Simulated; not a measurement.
# Cs (Im-3m): a series of runs

One crystal, Cs, is run at these levels: LDA, PBE, PBEsol; tasks: relaxation of cell and atoms.

Everything below comes from runs of the program. Logs are shortened: lines on timing, memory, paths and dates and some standing lists are left out, and cuts for length are marked.

**1. Starting point**

It takes space group Im-3m (No. 229, cubic). Conventional cell: a = 6.257 Å, b = 6.257 Å, c = 6.257 Å, α = 90.00°, β = 90.00°, γ = 90.00°.

**2. Relaxation of cell and atoms, LDA**

The input, input.yaml:

```yaml
crystal:
  lattice:
    - [-3.1284650614, 3.1284650614, 3.1284650614]
    - [3.1284650614, -3.1284650614, 3.1284650614]
    - [3.1284650614, 3.1284650614, -3.1284650614]
  atoms:
    - { symbol: Cs, position: [0.0, 0.0, 0.0] }
kpoints:
  mp_grid: { grid: [6, 6, 6] }
scf:
  occupations: { method: fermi_dirac, width: 0.05 }
hamiltonian:
  xc: lda
  pseudopotentials: { kind: all_electron, lapw: { basis_error: 0.001 } }
output:
  forces: true
  stress: true
relax:
  f_tol: 0.02
  max_steps: 60
  cell: {}
```

Potentials or basis: all-electron LAPW, scalar-relativistic.

On the command line:

```console
> dft run input.yaml --threads 1 --pin off --max-ram 3072MiB --backend cpu --events-out ev --progress --plain --runs-dir out
```

The log of the run:

```text
Warning: RAYON_NUM_THREADS=1 ignored (pool sized by the plan → 1); use --threads N
The last accepted step is kept in <dir> (removed where the run ends without a failure and the disk answers)
LAPW: plane waves up to 3.474 Å⁻¹, error target 1.0e-3 eV per atom; small_component_spin mean_spin; Cs in spheres of 2.628 Å, 19 of its electrons in bands, Dirac shells [] (how accurate: hamiltonian.pseudopotentials.lapw.basis_error, Limitations)
Engine: dft, aarch64-unknown-linux-gnu
Pseudopotentials: kind: all_electron
Pseudopotential: Cs, LAPW, valence charge 19, lapw/all_electron/scalar/gaussian/Cs, Koelling and Harmon's equation, gaussian nucleus
Functional definition: SPW92
  exchange = slater_x
  correlation = pw_c
Crystal: 1 atoms, lattice volume = 122.477 Å³
Basis set: ecut = 45.972492943987675 eV, 79 PW (Γ), exchange–correlation at level 2
Bands: 14, of which v1, the nominal top of the filled ones, is band 10 counted from 1 (9 counted from 0)
Symmetry: 48 space group operations
Space group: Im-3m (ITA 229), of the structure as read, at distance tolerance 5.0e-5 Å
k-points: 16 of 216
Non-local potential: Cs, projectors of the file, none
Initial density: superposition of atomic densities (chi_scale 0.1, normalization cell)
Initial wavefunctions: plane waves of lowest kinetic energy (no species holds an atomic orbital)
Functional: x = slater, c = lda
iter 1 solved again at ethr=1.12e-5 eV; its pass at ethr=1.00e-1 eV (dr2=2.13e-3 eV) is discarded
SCF iter   1: F=—  HF=-211719.789318 eV  |F-HF|=—  |Δ(HF+E_count)|=         —  Δρ=7.74e-4  dr2=2.14e-3  ethr=1.12e-5  ⟨swp⟩=4.9  Hψ=1602  notcnv=0
preconditioner: auto → LDOS  [insulator: Δε(μ)=0.136 eV  Ē_g=2.670 eV  σ=0.050 eV  W_gap=0.50  n_scr=12 (ndim 8)  ℏωp=3.4 eV  f_vac=0.068  D(μ)=2.53/eV (n_scr^D=12)  ε∞_Penn≈2.6  β→1.0]
SCF iter   2: F=—  HF=-211719.789247 eV  |F-HF|=—  |Δ(HF+E_count)|=   7.07e-5  Δρ=2.65e-4  dr2=2.16e-4  ethr=1.12e-5  ⟨swp⟩=2.0  Hψ=732  notcnv=0
preconditioner: auto → none  [insulator: Δε(μ)=0.136 eV  Ē_g=2.658 eV  σ=0.050 eV  W_gap=0.50  n_scr=12 (ndim 8)  ℏωp=3.4 eV  f_vac=0.000  D(μ)=2.53/eV (n_scr^D=12)  ε∞_Penn≈2.6  β→0.5]
SCF iter   3: F=—  HF=-211719.789251 eV  |F-HF|=—  |Δ(HF+E_count)|=   3.57e-6  Δρ=1.17e-4  dr2=4.59e-5  ethr=1.14e-6  ⟨swp⟩=2.8  Hψ=744  notcnv=0
SCF iter   4: F=—  HF=-211719.789275 eV  |F-HF|=—  |Δ(HF+E_count)|=   2.36e-5  Δρ=4.38e-5  dr2=6.67e-6  ethr=2.42e-7  ⟨swp⟩=2.8  Hψ=744  notcnv=0
iter 5 solved again at ethr=1.99e-9 eV; its pass at ethr=3.51e-8 eV (dr2=3.77e-7 eV) is discarded
SCF iter   5: F=—  HF=-211719.789278 eV  |F-HF|=—  |Δ(HF+E_count)|=   3.51e-6  Δρ=1.05e-5  dr2=3.77e-7  ethr=1.99e-9  ⟨swp⟩=2.0  Hψ=1188  notcnv=0
SCF iter   6: F=-211719.789278 eV  HF=-211719.789278 eV  |F-HF|=3.41e-9  |Δ(HF+E_count)|=   3.68e-7  Δρ=1.16e-6  dr2=4.72e-9  ethr=1.99e-9  ⟨swp⟩=2.8  Hψ=744  notcnv=0
SCF 1 converged in 6 iterations: F = -211719.789278 eV  dr2 = 4.72e-9
relax step   1: F+E_penalty+E_count = -211719.78927841 eV  Δ(F+E_penalty+E_count) = +0.000e0 eV  max|allowed force component| = 0.000e0 eV/Å  Δτ_max = 0.0000 Å  P = -0.392 GPa  Ω = 122.477 Å³  (6 SCF iters, accepted)
Crystal: 1 atoms, lattice volume = 120.773 Å³
Basis set: ecut = 46.40397906644153 eV, 79 PW (Γ), exchange–correlation at level 2
Initial density: handed on by an earlier stage of this run
Initial wavefunctions: those handed on with the density
iter 1 solved again at ethr=2.29e-10 eV; its pass at ethr=1.00e-1 eV (dr2=4.35e-8 eV) is discarded
SCF iter   1: F=—  HF=-211719.793378 eV  |F-HF|=—  |Δ(HF+E_count)|=         —  Δρ=8.87e-6  dr2=2.66e-7  ethr=2.29e-10  ⟨swp⟩=7.9  Hψ=1596  notcnv=0
preconditioner: auto → none  [insulator: Δε(μ)=0.135 eV  Ē_g=2.679 eV  σ=0.050 eV  W_gap=0.50  n_scr=12 (ndim 8)  ℏωp=3.4 eV  f_vac=0.000  D(μ)=2.54/eV (n_scr^D=12)  ε∞_Penn≈2.6]
SCF iter   2: F=—  HF=-211719.793378 eV  |F-HF|=—  |Δ(HF+E_count)|=   2.48e-7  Δρ=4.75e-6  dr2=7.64e-8  ethr=2.29e-10  ⟨swp⟩=2.8  Hψ=744  notcnv=0
iter 3 solved again at ethr=1.00e-12 eV; its pass at ethr=2.29e-10 eV (dr2=1.44e-10 eV) is discarded
SCF iter   3: F=-211719.793379 eV  HF=-211719.793379 eV  |F-HF|=3.81e-9  |Δ(HF+E_count)|=   1.13e-7  Δρ=2.07e-7  dr2=1.45e-10  ethr=1.00e-12  ⟨swp⟩=2.2  Hψ=1191  notcnv=0
SCF 2 converged in 3 iterations: F = -211719.793379 eV  dr2 = 1.45e-10
relax step   2: F+E_penalty+E_count = -211719.79337854 eV  Δ(F+E_penalty+E_count) = -4.100e-3 eV  max|allowed force component| = 0.000e0 eV/Å  Δτ_max = 0.0000 Å  P = -0.379 GPa  Ω = 120.773 Å³  (3 SCF iters, accepted)
Crystal: 1 atoms, lattice volume = 103.882 Å³
Basis set: ecut = 51.30672776811761 eV, 79 PW (Γ), exchange–correlation at level 2
iter 1 solved again at ethr=1.36e-7 eV; its pass at ethr=1.00e-1 eV (dr2=2.57e-5 eV) is discarded
SCF iter   1: F=—  HF=-211719.823451 eV  |F-HF|=—  |Δ(HF+E_count)|=         —  Δρ=1.03e-4  dr2=2.87e-5  ethr=1.36e-7  ⟨swp⟩=6.0  Hψ=1528  notcnv=0
preconditioner: auto → Kerker (q_TF=auto, 2.056 Å⁻¹)  [metal: Δε(μ)=0.053 eV  Ē_g=2.805 eV  σ=0.050 eV  W_gap=0.26  n_scr=12 (ndim 8)  ℏωp=3.6 eV  f_vac=0.000  D(μ)=2.58/eV (n_scr^D=12)]
SCF iter   2: F=—  HF=-211719.823462 eV  |F-HF|=—  |Δ(HF+E_count)|=   1.10e-5  Δρ=8.23e-5  dr2=2.03e-5  ethr=1.36e-7  ⟨swp⟩=2.0  Hψ=732  notcnv=0
SCF iter   3: F=—  HF=-211719.823476 eV  |F-HF|=—  |Δ(HF+E_count)|=   1.42e-5  Δρ=5.08e-5  dr2=9.10e-6  ethr=1.07e-7  ⟨swp⟩=2.0  Hψ=732  notcnv=0
SCF iter   4: F=—  HF=-211719.823480 eV  |F-HF|=—  |Δ(HF+E_count)|=   4.39e-6  Δρ=2.69e-5  dr2=2.87e-6  ethr=4.79e-8  ⟨swp⟩=2.0  Hψ=732  notcnv=0
iter 5 solved again at ethr=1.29e-9 eV; its pass at ethr=1.51e-8 eV (dr2=2.46e-7 eV) is discarded
SCF iter   5: F=—  HF=-211719.823482 eV  |F-HF|=—  |Δ(HF+E_count)|=   1.27e-6  Δρ=8.25e-6  dr2=2.46e-7  ethr=1.29e-9  ⟨swp⟩=2.0  Hψ=1188  notcnv=0
SCF iter   6: F=-211719.823482 eV  HF=-211719.823482 eV  |F-HF|=9.75e-9  |Δ(HF+E_count)|=   3.98e-8  Δρ=3.42e-6  dr2=2.17e-8  ethr=1.29e-9  ⟨swp⟩=2.6  Hψ=742  notcnv=0
SCF 3 converged in 6 iterations: F = -211719.823482 eV  dr2 = 2.17e-8
relax step   3: F+E_penalty+E_count = -211719.82348168 eV  Δ(F+E_penalty+E_count) = -3.010e-2 eV  max|allowed force component| = 0.000e0 eV/Å  Δτ_max = 0.0000 Å  P = -0.166 GPa  Ω = 103.882 Å³  (6 SCF iters, accepted)
Crystal: 1 atoms, lattice volume = 93.732 Å³
Basis set: ecut = 54.94676625358079 eV, 79 PW (Γ), exchange–correlation at level 2
iter 1 solved again at ethr=2.05e-8 eV; its pass at ethr=1.00e-1 eV (dr2=3.89e-6 eV) is discarded
SCF iter   1: F=—  HF=-211719.827180 eV  |F-HF|=—  |Δ(HF+E_count)|=         —  Δρ=4.59e-5  dr2=4.70e-6  ethr=2.05e-8  ⟨swp⟩=6.9  Hψ=1570  notcnv=0
preconditioner: auto → Kerker (q_TF=auto, 2.091 Å⁻¹)  [metal: Δε(μ)=0.067 eV  Ē_g=2.907 eV  σ=0.050 eV  W_gap=0.32  n_scr=12 (ndim 8)  ℏωp=3.8 eV  f_vac=0.000  D(μ)=2.57/eV (n_scr^D=18)]
SCF iter   2: F=—  HF=-211719.827162 eV  |F-HF|=—  |Δ(HF+E_count)|=   1.79e-5  Δρ=4.00e-5  dr2=3.91e-6  ethr=2.05e-8  ⟨swp⟩=2.8  Hψ=748  notcnv=0
SCF iter   3: F=—  HF=-211719.827165 eV  |F-HF|=—  |Δ(HF+E_count)|=   3.00e-6  Δρ=2.91e-5  dr2=2.30e-6  ethr=2.05e-8  ⟨swp⟩=2.0  Hψ=734  notcnv=0
SCF iter   4: F=—  HF=-211719.827166 eV  |F-HF|=—  |Δ(HF+E_count)|=   1.59e-6  Δρ=1.68e-5  dr2=8.67e-7  ethr=1.21e-8  ⟨swp⟩=2.1  Hψ=736  notcnv=0
SCF iter   5: F=-211719.827167 eV  HF=-211719.827167 eV  |F-HF|=9.02e-9  |Δ(HF+E_count)|=   4.33e-7  Δρ=5.21e-6  dr2=9.08e-8  ethr=4.56e-9  ⟨swp⟩=2.8  Hψ=748  notcnv=0
SCF 4 converged in 5 iterations: F = -211719.827167 eV  dr2 = 9.08e-8
relax step   4: F+E_penalty+E_count = -211719.82716665 eV  Δ(F+E_penalty+E_count) = -3.685e-3 eV  max|allowed force component| = 0.000e0 eV/Å  Δτ_max = 0.0000 Å  P = +0.067 GPa  Ω = 93.732 Å³  (5 SCF iters, accepted)
Crystal: 1 atoms, lattice volume = 96.446 Å³
Basis set: ecut = 53.91110470945815 eV, 79 PW (Γ), exchange–correlation at level 2
iter 1 solved again at ethr=1.04e-9 eV; its pass at ethr=1.00e-1 eV (dr2=1.98e-7 eV) is discarded
SCF iter   1: F=—  HF=-211719.827672 eV  |F-HF|=—  |Δ(HF+E_count)|=         —  Δρ=8.16e-6  dr2=1.28e-7  ethr=1.04e-9  ⟨swp⟩=7.4  Hψ=1576  notcnv=0
preconditioner: auto → Kerker (q_TF=auto, 2.081 Å⁻¹)  [metal: Δε(μ)=0.079 eV  Ē_g=2.877 eV  σ=0.050 eV  W_gap=0.37  n_scr=12 (ndim 8)  ℏωp=3.8 eV  f_vac=0.000  D(μ)=2.57/eV (n_scr^D=18)]
SCF iter   2: F=—  HF=-211719.827670 eV  |F-HF|=—  |Δ(HF+E_count)|=   2.15e-6  Δρ=7.39e-6  dr2=1.26e-7  ethr=6.72e-10  ⟨swp⟩=2.8  Hψ=754  notcnv=0
SCF iter   3: F=-211719.827670 eV  HF=-211719.827670 eV  |F-HF|=8.92e-8  |Δ(HF+E_count)|=   8.12e-8  Δρ=5.48e-6  dr2=7.92e-8  ethr=6.66e-10  ⟨swp⟩=2.8  Hψ=744  notcnv=0
SCF 5 converged in 3 iterations: F = -211719.827670 eV  dr2 = 7.92e-8
relax step   5: F+E_penalty+E_count = -211719.82766980 eV  Δ(F+E_penalty+E_count) = -5.032e-4 eV  max|allowed force component| = 0.000e0 eV/Å  Δτ_max = 0.0000 Å  P = -0.006 GPa  Ω = 96.446 Å³  (3 SCF iters, accepted)
iter 1 solved again at ethr=3.78e-10 eV; its pass at ethr=1.00e-1 eV (dr2=7.19e-8 eV) is discarded
SCF iter   1: F=—  HF=-211719.827670 eV  |F-HF|=—  |Δ(HF+E_count)|=         —  Δρ=5.39e-6  dr2=6.86e-8  ethr=3.78e-10  ⟨swp⟩=8.8  Hψ=1574  notcnv=0  reapply=1
SCF iter   2: F=-211719.827670 eV  HF=-211719.827670 eV  |F-HF|=4.50e-8  |Δ(HF+E_count)|=   6.71e-8  Δρ=4.22e-6  dr2=4.55e-8  ethr=3.61e-10  ⟨swp⟩=2.0  Hψ=732  notcnv=0
SCF 6 converged in 2 iterations: F = -211719.827670 eV  dr2 = 4.55e-8
relax step   6: F+E_penalty+E_count = -211719.82766972 eV  Δ(F+E_penalty+E_count) = +7.948e-8 eV  max|allowed force component| = 0.000e0 eV/Å  Δτ_max = 0.0000 Å  P = -0.006 GPa  Ω = 96.446 Å³  stress off target by 6.08e-3 GPa  SCF on the basis re-selected at this cell (its energy is not comparable with the rows above)  (2 SCF iters)
basis re-selected at this cell: Δ(F+E_penalty+E_count) = +7.948e-8 eV, ΔP = +0.000 GPa vs the last step (what re-selecting the basis moved, after the strain that the cell walked since its last selection, with what the two solves' SCF thresholds leave and, on support functions, any second-order correction that the steps lacked; it is no measure of the basis error at this ecutwfc). This SCF's stress stands 6.08e-3 GPa from its target on what of the cell is left free (relax.cell.stress_tol is 5.00e-2 GPa) and its largest allowed force component is 0.00e0 eV/Å (relax.f_tol is 2.00e-2 eV/Å): within both
SCF converged after 2 iterations
Free energy (F): -211719.827670 eV
Harris-Foulkes:  -211719.827670 eV  (|F-HF|=4.50e-8)
Internal energy: -211719.809120 eV  (E = F + TS)
E sigma→0 (E₀):  -211719.818395 eV
Entropy (-TS):   -0.018549 eV (-18.549 meV/atom)
Fermi energy:    4.098478 eV
--- Per-component energies (eV) ---
  E_band       = -744.595232
  E_kinetic    = 225017.170803
  E_xc         = -5072.329519
  E_electrostatic = -431664.650404  (all electrons and nuclei)
  E_smearing   = -0.018549  (= −TS)
  E_closure    = 0.000000  (closes the sum)
  E_atoms      = -211718.842150  (free atoms, spherical and without spin; not in F)
  Σ components = -211719.827670   (vs F -211719.827670, Δ=0.00e0)
  Basis errors (estimates in eV, not in F): energy 4.0e-4 per atom: plane waves 3.9e-4 (2.2e-4 summed), levels above the bands 1.4e-26, relativity 2.4e-9, radial functions 3.2e-6, core shells 4.3e-8; eigenvalues (radial functions only) 1.1e-6; not estimated: angular momenta, meshes, grids; target (lapw.basis_error) 1.0e-3; muffin-tin radii Cs 2.427 Å
--- Forces (eV/Å), atoms counted from 1 ---
  atom   1  Cs    -0.00000000    -0.00000000     0.00000000
  max |Σ_I F_I| component: 2.93e-32 eV/Å
--- Stress (GPa, compression-positive) ---
       -0.006077       0.000000      -0.000000
        0.000000      -0.006077      -0.000000
       -0.000000      -0.000000      -0.006077
  P = ⅓ Tr σ = -0.0061 GPa (-0.061 kbar)
--- Relaxed structure (5 steps of the walk, 5 accepted, 1 SCFs on fresh bases) ---
  F+E_penalty+E_count = -211719.82766972 eV   max|allowed force component| = 0.000e0 eV/Å   (the final SCF, on the basis selected at the relaxed cell)
  cell:  # Å, volume = 96.4459 Å³
    - [-2.8889579527773814, 2.8889579527773814, 2.8889579527773814]
    - [2.8889579527773814, -2.8889579527773814, 2.8889579527773814]
    - [2.8889579527773814, 2.8889579527773814, -2.8889579527773814]
  atoms:
    - { symbol: Cs, position: [0.0, 0.0, 0.0] }
```

Run time: 3.9 s. Hardware: 1 thread of Arm Neoverse V1, shared host; peak memory 0.2 GiB.

What came out:

| Quantity | Value |
| --- | --- |
| Free energy | -211719.8277 eV |
| Relaxed volume | 96.45 Å³/atom |
| Relaxed cell | a = 5.004 Å, b = 5.004 Å, c = 5.004 Å, α = 109.47°, β = 109.47°, γ = 109.47° |
| Space group after relaxing (to 0.05 Å) | Im-3m (No. 229) |
| Energy gained by relaxing | 38.4 meV/atom |
| Ionic steps | 6 |
| Pressure after relaxing | 0.0 GPa |

Step by step:
```tsv
step	energy change (eV)	largest force (eV/Å)	volume (Å³)
1	0.0000	0.0000	122.48
2	-0.0041	0.0000	120.77
3	-0.0342	0.0000	103.88
4	-0.0379	0.0000	93.73
5	-0.0384	0.0000	96.45
6	-0.0384	0.0000	96.45
```

Final structure:
```xyz
1
Lattice="-2.8890 2.8890 2.8890 2.8890 -2.8890 2.8890 2.8890 2.8890 -2.8890" Properties=species:S:1:pos:R:3 pbc="T T T"
Cs    0.0000    0.0000    0.0000
```

Caveat: the volume moved by over 15 %. Spin-orbit coupling is left out, which matters for the levels of Cs.

[end of part 1 of 2]
